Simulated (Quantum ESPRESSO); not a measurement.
# ZrS2 (P-3m1) in Quantum ESPRESSO: equation of state, part 2 of 2

Quantum ESPRESSO 7.5. Earlier steps stand in the parts before.

## (3) Single point, PBE, 22.81 Å³/atom

pw.in reads:

```
&CONTROL
  calculation = 'scf'
  prefix = 'pwscf'
  outdir = './tmp'
  pseudo_dir = './pseudo'
  tprnfor = .true.
  tstress = .true.
  disk_io = 'nowf'
/
&SYSTEM
  ibrav = 0
  nat = 3
  ntyp = 2
  ecutwfc = 55
  ecutrho = 440
  nbnd = 19
  occupations = 'smearing'
  smearing = 'fd'
  degauss = 0.00367493
/
&ELECTRONS
  conv_thr = 6d-10
  electron_maxstep = 120
  mixing_beta = 0.5
/
ATOMIC_SPECIES
Zr    91.2240 Zr_pbe_v1.uspp.F.UPF
S     32.0600 s_pbe_v1.4.uspp.F.UPF
CELL_PARAMETERS angstrom
   3.6414928861    0.0000000000    0.0000000000
  -1.8207464431    3.1536253471    0.0000000000
   0.0000000000    0.0000000000    5.9594308256
ATOMIC_POSITIONS crystal
Zr     0.0000000000    0.0000000000    0.0000000000
S      0.3333333333    0.6666666667    0.2379099700
S      0.6666666667    0.3333333333    0.7620900300
K_POINTS automatic
8 8 5 0 0 0
```

Potentials or basis: SSSP 1.3 efficiency PBE.

The run is started by

```console
> OMP_NUM_THREADS=1 pw.x -in pw.in > pw.out
```

pw.out:

```text
This program is part of the open-source Quantum ESPRESSO suite
     for quantum simulation of materials; please cite
[... 9 lines left out ...]
     --------------------
     sticks:   dense  smooth     PW     G-vecs:    dense   smooth      PW
     Sum        1417     721    211                71859    25433    4007

     Using Slab Decomposition

     bravais-lattice index     =            0
     lattice parameter (alat)  =       6.8814  a.u.
     unit-cell volume          =     461.8394 (a.u.)^3
     number of atoms/cell      =            3
     number of atomic types    =            2
     number of electrons       =        24.00
     number of Kohn-Sham states=           19
     kinetic-energy cutoff     =      55.0000  Ry
     charge density cutoff     =     440.0000  Ry
     scf convergence threshold =      6.0E-10
     mixing beta               =       0.5000
     number of iterations used =            8  plain     mixing
     Exchange-correlation=  SLA  PW   PBX  PBC
                           (   1   4   3   4   0   0   0)

     celldm(1)=   6.881424  celldm(2)=   0.000000  celldm(3)=   0.000000
     celldm(4)=   0.000000  celldm(5)=   0.000000  celldm(6)=   0.000000

     crystal axes: (cart. coord. in units of alat)
               a(1) = (   1.000000   0.000000   0.000000 )
               a(2) = (  -0.500000   0.866025   0.000000 )
               a(3) = (   0.000000   0.000000   1.636535 )

     reciprocal axes: (cart. coord. in units 2 pi/alat)
               b(1) = (  1.000000  0.577350 -0.000000 )
               b(2) = (  0.000000  1.154701  0.000000 )
               b(3) = (  0.000000 -0.000000  0.611047 )

     PseudoPot. # 1 for Zr read from file:
     Zr_pbe_v1.uspp.F.UPF
     Pseudo is Ultrasoft + core correction, Zval = 12.0
     Generated by new atomic code, or converted to UPF format
     Using radial grid of  887 points,  6 beta functions with:
                l(1) =   0
                l(2) =   0
                l(3) =   1
                l(4) =   1
                l(5) =   2
                l(6) =   2
     Q(r) pseudized with  6 coefficients,  rinner =    1.200   1.200   1.200
                                                       1.200   1.200

     PseudoPot. # 2 for S  read from file:
     s_pbe_v1.4.uspp.F.UPF
     Pseudo is Ultrasoft + core correction, Zval =  6.0
     Generated by new atomic code, or converted to UPF format
     Using radial grid of  907 points,  6 beta functions with:
                l(1) =   0
                l(2) =   0
                l(3) =   1
                l(4) =   1
                l(5) =   2
                l(6) =   2
     Q(r) pseudized with  8 coefficients,  rinner =    1.300   1.300   1.300
                                                       1.300   1.300

     atomic species   valence    mass     pseudopotential
     Zr               12.00    91.22400     Zr( 1.00)
     S                 6.00    32.06000     S ( 1.00)

     12 Sym. Ops., with inversion, found

   Cartesian axes

     site n.     atom                  positions (alat units)
         1        Zr     tau(   1) = (   0.0000000   0.0000000   0.0000000  )
         2        S      tau(   2) = (  -0.0000000   0.5773503   0.3893480  )
         3        S      tau(   3) = (   0.5000000   0.2886751   1.2471871  )

     number of k points=    40  Fermi-Dirac smearing, width (Ry)=  0.0037
                       cart. coord. in units 2pi/alat
        k(    1) = (   0.0000000   0.0000000   0.0000000), wk =   0.0062500
        k(    2) = (   0.0000000   0.0000000   0.1222094), wk =   0.0125000
        k(    3) = (   0.0000000   0.0000000   0.2444188), wk =   0.0125000
        k(    4) = (   0.0000000   0.1443376   0.0000000), wk =   0.0375000
        k(    5) = (   0.0000000   0.1443376   0.1222094), wk =   0.0375000
        k(    6) = (   0.0000000   0.1443376   0.2444188), wk =   0.0375000
[... 32 lines left out ...]
        k(   39) = (  -0.1250000   0.5051815  -0.1222094), wk =   0.0750000
        k(   40) = (  -0.1250000   0.5051815  -0.2444188), wk =   0.0750000

     Dense  grid:    71859 G-vectors     FFT dimensions: (  45,  45,  75)

     Smooth grid:    25433 G-vectors     FFT dimensions: (  36,  36,  54)

     Initial potential from superposition of free atoms

     starting charge      23.9978, renormalised to      24.0000

     negative rho (up, down):  6.029E-02 0.000E+00
     Starting wfcs are   21 randomized atomic wfcs

     Self-consistent Calculation

     iteration #  1     ecut=    55.00 Ry     beta= 0.50
     Davidson diagonalization with overlap
     ethr =  1.00E-02,  avg # of iterations =  4.3

     Threshold (ethr) on eigenvalues was too large:
     Diagonalizing with lowered threshold

     Davidson diagonalization with overlap
     ethr =  7.78E-04,  avg # of iterations =  1.1

     negative rho (up, down):  6.168E-02 0.000E+00

     total energy              =    -147.64432040 Ry
     estimated scf accuracy    <       0.19159093 Ry

     iteration #  2     ecut=    55.00 Ry     beta= 0.50
     Davidson diagonalization with overlap
     ethr =  7.98E-04,  avg # of iterations =  2.0
[... 78 lines left out ...]
     iteration # 11     ecut=    55.00 Ry     beta= 0.50
     Davidson diagonalization with overlap
     ethr =  3.69E-12,  avg # of iterations =  2.5

     negative rho (up, down):  6.327E-02 0.000E+00

     End of self-consistent calculation

          k = 0.0000 0.0000 0.0000 (  3189 PWs)   bands (ev):

   -41.8651 -19.9595 -19.7909 -19.7909  -5.7637  -4.2417   2.5928   4.0885
     4.0885   6.9134   6.9134   6.9292   8.5933   8.5933   9.4863  12.1699
    12.1699  12.9300  13.0224

          k = 0.0000 0.0000 0.1222 (  3177 PWs)   bands (ev):

   -41.8651 -19.9597 -19.7909 -19.7909  -5.7033  -4.3434   2.8492   4.0982
     4.0982   6.3908   6.8767   6.8767   8.5834   8.5834   9.6741  12.2767
    12.2767  13.0063  13.5209
[... 55 lines left out ...]
          k = 0.0000 0.4330 0.2444 (  3188 PWs)   bands (ev):

   -41.8467 -20.0423 -19.9028 -19.8450  -4.8472  -4.3216   2.7765   3.5740
     4.3574   4.8528   5.9621   6.2929   8.1086  10.2338  10.5791  12.3266
    12.4758  13.5715  14.4180

          k = 0.0000-0.5774 0.0000 (  3162 PWs)   bands (ev):

   -41.8435 -20.0839 -19.8929 -19.8542  -4.7558  -4.2488   2.5468   4.3559
     4.4347   4.5193   5.2597   5.7992   8.1932  10.3743  10.6628  12.9218
    13.1654  13.7590  15.1554

          k = 0.0000-0.5774 0.1222 (  3188 PWs)   bands (ev):

   -41.8435 -20.0838 -19.8930 -19.8542  -4.7820  -4.2147   2.5124   4.0496
     4.3907   4.6563   5.5983   5.8737   8.1443  10.3711  10.6630  12.7584
    13.0822  13.6709  14.7858

          k = 0.0000-0.5774 0.2444 (  3198 PWs)   bands (ev):

   -41.8435 -20.0838 -19.8931 -19.8542  -4.8189  -4.1649   2.4481   3.8462
     4.3268   4.6843   5.9882   6.0979   8.0227  10.3653  10.6623  12.5245
    12.8828  13.7287  14.3394

          k = 0.1250 0.2165 0.0000 (  3176 PWs)   bands (ev):

   -41.8566 -19.9338 -19.9043 -19.8210  -5.2966  -4.3664   3.2138   3.8003
     4.2607   5.0690   5.7955   6.8301   8.9625   9.2529  10.0970  11.7606
    12.0604  14.8258  15.1857
[... 115 lines left out ...]
          k = 0.0000 0.4330-0.2444 (  3188 PWs)   bands (ev):

   -41.8467 -20.0423 -19.9028 -19.8450  -4.7837  -4.4011   2.8526   3.7003
     4.3884   4.8784   5.8779   5.8975   8.1819  10.2514  10.4783  12.4444
    12.9100  13.5278  14.9221

          k =-0.1250 0.3608-0.1222 (  3179 PWs)   bands (ev):

   -41.8489 -19.9967 -19.9106 -19.8541  -4.7891  -4.5260   3.4308   3.7436
     4.1968   4.7512   5.2798   6.0729   8.8828   9.6287  10.5515  11.8976
    12.8099  14.8309  16.2944

          k =-0.1250 0.3608-0.2444 (  3180 PWs)   bands (ev):

   -41.8489 -19.9967 -19.9108 -19.8541  -4.7253  -4.5895   3.2343   3.5900
     4.4508   4.9205   5.3394   6.1239   8.8104   9.6250  10.5685  11.9315
    12.3707  14.8218  15.7655

          k =-0.1250 0.5052-0.1222 (  3183 PWs)   bands (ev):

   -41.8435 -20.0602 -19.8937 -19.8783  -4.6777  -4.3339   2.8070   3.8533
     4.5593   4.7224   5.2274   5.5593   8.6771  10.1514  10.5403  12.2591
    13.3361  14.1505  15.4248

          k =-0.1250 0.5052-0.2444 (  3187 PWs)   bands (ev):

   -41.8435 -20.0601 -19.8938 -19.8783  -4.7214  -4.2808   2.7380   3.6756
     4.4705   4.8242   5.3794   5.8872   8.5347  10.1554  10.5283  12.1693
    13.4947  13.7148  14.9194

     the Fermi energy is     7.5045 ev

!    total energy              =    -147.69010705 Ry
     estimated scf accuracy    <          1.3E-11 Ry
     smearing contrib. (-TS)   =      -0.00000014 Ry
     internal energy E=F+TS    =    -147.69010690 Ry

     The total energy is F=E-TS. E is the sum of the following terms:
     one-electron contribution =     -53.37293087 Ry
     hartree contribution      =      34.92457493 Ry
     xc contribution           =     -34.74754395 Ry
     ewald contribution        =     -94.49420702 Ry

     convergence has been achieved in  11 iterations

     negative rho (up, down):  6.327E-02 0.000E+00

     Forces acting on atoms (cartesian axes, Ry/au):

     atom    1 type  1   force =     0.00000000   -0.00000000    0.00000000
     atom    2 type  2   force =     0.00000000   -0.00000000    0.02049451
     atom    3 type  2   force =    -0.00000000    0.00000000   -0.02049451

     Total force =     0.028984     Total SCF correction =     0.000005

     Computing stress (Cartesian axis) and pressure

     negative rho (up, down):  6.327E-02 0.000E+00
          total   stress  (Ry/bohr**3)                   (kbar)     P=       43.66
   0.00028850   0.00000000   0.00000000           42.44        0.00        0.00
   0.00000000   0.00028850   0.00000000            0.00       42.44        0.00
   0.00000000   0.00000000   0.00031331            0.00        0.00       46.09

=------------------------------------------------------------------------------=
   JOB DONE.
=------------------------------------------------------------------------------=
```

What came out:

* Free energy: -2009.4263 eV
* Pressure: 4.4 GPa
* Largest force: 0.527 eV/Å
* Band gap on the k mesh: 1.03 eV, indirect (least direct gap 1.66 eV)

Caveat: an odd mesh through Γ misses points on the zone boundary, where band edges often lie; this functional lacks dispersion, which binds the layers, so the pressure and a relaxed spacing across them are unreliable.

## (4) Single point, PBE, 23.29 Å³/atom

Edit pw.in of step 3 so:

```diff
@@ -29,5 +29,5 @@
 CELL_PARAMETERS angstrom
-   3.6414928861    0.0000000000    0.0000000000
-  -1.8207464431    3.1536253471    0.0000000000
-   0.0000000000    0.0000000000    5.9594308256
+   3.6666074238    0.0000000000    0.0000000000
+  -1.8333037119    3.1753751747    0.0000000000
+   0.0000000000    0.0000000000    6.0005316473
 ATOMIC_POSITIONS crystal
```

The run is started by

```console
> OMP_NUM_THREADS=1 pw.x -in pw.in > pw.out
```

It converged, with:

| Property | Result |
| --- | --- |
| Free energy | -2009.4558 eV |
| Pressure | 2.3 GPa |
| Largest force | 0.273 eV/Å |
| Band gap on the k mesh | 1.05 eV, indirect (least direct gap 1.65 eV) |

Caveat: an odd mesh through Γ misses points on the zone boundary, where band edges often lie; this functional lacks dispersion, which binds the layers, so the pressure and a relaxed spacing across them are unreliable.

## (5) Single point, PBE, 23.76 Å³/atom

Edit pw.in of step 4 so:

```diff
@@ -29,5 +29,5 @@
 CELL_PARAMETERS angstrom
-   3.6666074238    0.0000000000    0.0000000000
-  -1.8333037119    3.1753751747    0.0000000000
-   0.0000000000    0.0000000000    6.0005316473
+   3.6913825498    0.0000000000    0.0000000000
+  -1.8456912749    3.1968310632    0.0000000000
+   0.0000000000    0.0000000000    6.0410770100
 ATOMIC_POSITIONS crystal
```

The run is started by

```console
> OMP_NUM_THREADS=1 pw.x -in pw.in > pw.out
```

Results (log left out):

| Item | Value |
| --- | --- |
| Free energy | -2009.4677 eV |
| Pressure | 0.4 GPa |
| Largest force | 0.037 eV/Å |
| Band gap on the k mesh | 1.06 eV, indirect (least direct gap 1.64 eV) |

Caveat: an odd mesh through Γ misses points on the zone boundary, where band edges often lie; this functional lacks dispersion, which binds the layers, so the pressure and a relaxed spacing across them are unreliable.

## (6) Single point, PBE, 24.24 Å³/atom

Edit pw.in of step 5 so:

```diff
@@ -29,5 +29,5 @@
 CELL_PARAMETERS angstrom
-   3.6913825498    0.0000000000    0.0000000000
-  -1.8456912749    3.1968310632    0.0000000000
-   0.0000000000    0.0000000000    6.0410770100
+   3.7158295043    0.0000000000    0.0000000000
+  -1.8579147522    3.2180027468    0.0000000000
+   0.0000000000    0.0000000000    6.0810853085
 ATOMIC_POSITIONS crystal
```

Potentials or basis: SSSP 1.3 efficiency PBE.

The run is started by

```console
> OMP_NUM_THREADS=1 pw.x -in pw.in > pw.out
```

The run converged. Its results:

| Item | Value |
| --- | --- |
| Free energy | -2009.4637 eV |
| Pressure | -1.3 GPa |
| Largest force | 0.183 eV/Å |
| Band gap on the k mesh | 1.07 eV, indirect (least direct gap 1.63 eV) |

Caveat: an odd mesh through Γ misses points on the zone boundary, where band edges often lie; this functional lacks dispersion, which binds the layers, so the pressure and a relaxed spacing across them are unreliable.

## (7) Single point, PBE, 24.71 Å³/atom

Edit pw.in of step 6 so:

```diff
@@ -29,5 +29,5 @@
 CELL_PARAMETERS angstrom
-   3.7158295043    0.0000000000    0.0000000000
-  -1.8579147522    3.2180027468    0.0000000000
-   0.0000000000    0.0000000000    6.0810853085
+   3.7399589434    0.0000000000    0.0000000000
+  -1.8699794717    3.2388994541    0.0000000000
+   0.0000000000    0.0000000000    6.1205739819
 ATOMIC_POSITIONS crystal
```

The run is started by

```console
> OMP_NUM_THREADS=1 pw.x -in pw.in > pw.out
```

Results (log left out):

* Free energy: -2009.4453 eV
* Pressure: -2.8 GPa
* Largest force: 0.387 eV/Å
* Band gap on the k mesh: 1.07 eV, indirect (least direct gap 1.61 eV)

Caveat: an odd mesh through Γ misses points on the zone boundary, where band edges often lie; this functional lacks dispersion, which binds the layers, so the pressure and a relaxed spacing across them are unreliable.

## (8) Single point, PBE, 25.19 Å³/atom

Edit pw.in of step 7 so:

```diff
@@ -29,5 +29,5 @@
 CELL_PARAMETERS angstrom
-   3.7399589434    0.0000000000    0.0000000000
-  -1.8699794717    3.2388994541    0.0000000000
-   0.0000000000    0.0000000000    6.1205739819
+   3.7637809802    0.0000000000    0.0000000000
+  -1.8818904901    3.2595299432    0.0000000000
+   0.0000000000    0.0000000000    6.1595595806
 ATOMIC_POSITIONS crystal
```

The run is started by

```console
> OMP_NUM_THREADS=1 pw.x -in pw.in > pw.out
```

The run converged. Its results:

```
Free energy            : -2009.4139 eV
Pressure               : -4.2 GPa
Largest force          : 0.577 eV/Å
Band gap on the k mesh : 1.08 eV, indirect (least direct gap 1.60 eV)
```

Caveat: an odd mesh through Γ misses points on the zone boundary, where band edges often lie; this functional lacks dispersion, which binds the layers, so the pressure and a relaxed spacing across them are unreliable.

## (9) Equation of state, PBE

Potentials or basis: SSSP 1.3 efficiency PBE.

No new run: the results of the series are fitted here.

What came out:

```yaml
Equilibrium_volume: 23.87 Å³/atom
Bulk_modulus_at_fixed_shape_and_positions: 88 GPa
Pressure_derivative_of_the_bulk_modulus: 4.1
```

Energy against volume, from the lowest point:
```tsv
volume (Å³/atom)	energy (meV/atom)
22.337	30.12
22.813	13.80
23.288	3.97
23.763	0.00
24.238	1.33
24.714	7.46
25.189	17.92
```

Caveat: the cell was scaled at fixed shape and fractional positions, which overstates the stiffness of a crystal with free parameters, most of all of layers and chains; this functional lacks dispersion, which binds the layers, so the pressure and a relaxed spacing across them are unreliable.
